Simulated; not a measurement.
A plane-wave DFT run (scalar-relativistic PAW potentials unless the input names others): input and command.

```yaml
crystal:
  lattice:
    - [-2.9124431871, 2.9124431871, 1.5528989478]
    - [2.9124431871, -2.9124431871, 1.5528989478]
    - [2.9124431871, 2.9124431871, -1.5528989478]
  atoms:
    - { symbol: Hg, position: [0.75, 0.25, 0.5] }
    - { symbol: Hg, position: [0.0, 0.0, 0.0] }
basis:
  ecutwfc: 420
kpoints:
  mp_grid: { grid: [16, 16, 16] }
hamiltonian:
  xc: pbe
  hubbard: { sites: [{ species: Hg, l: f, u_eff: 4.0 }] }
scf:
  occupations: { method: gaussian, width: 0.1 }
  max_iter: 60
output:
  forces: true
  eigenvalues: true
  stress: true
relax:
  adjacent_minimum: "off"
  f_tol: 0.01
  max_steps: 30
  cell: { stress_tol: 0.1, fix: [volume] }
```

```bash
dft run input.yaml --threads 1 --pin off --max-ram 2560MiB --backend cpu --events-out ev --progress --plain --runs-dir out
```

Task: Will this input run?

Result: The program refuses it, because of a U on a shell that isn't there (hamiltonian.hubbard: not typed → {"sites": [{"species": "Hg", "l": "f", "u_eff": 4.0}]}). Without that key it is accepted.

Abridged log:
```
Error: inconsistent input (hamiltonian.hubbard.sites[].l, hamiltonian.hubbard.sites[].shell): hamiltonian.hubbard: the Hg pseudopotential carries no l=3 pseudo-atomic shell — pick an l its table provides
```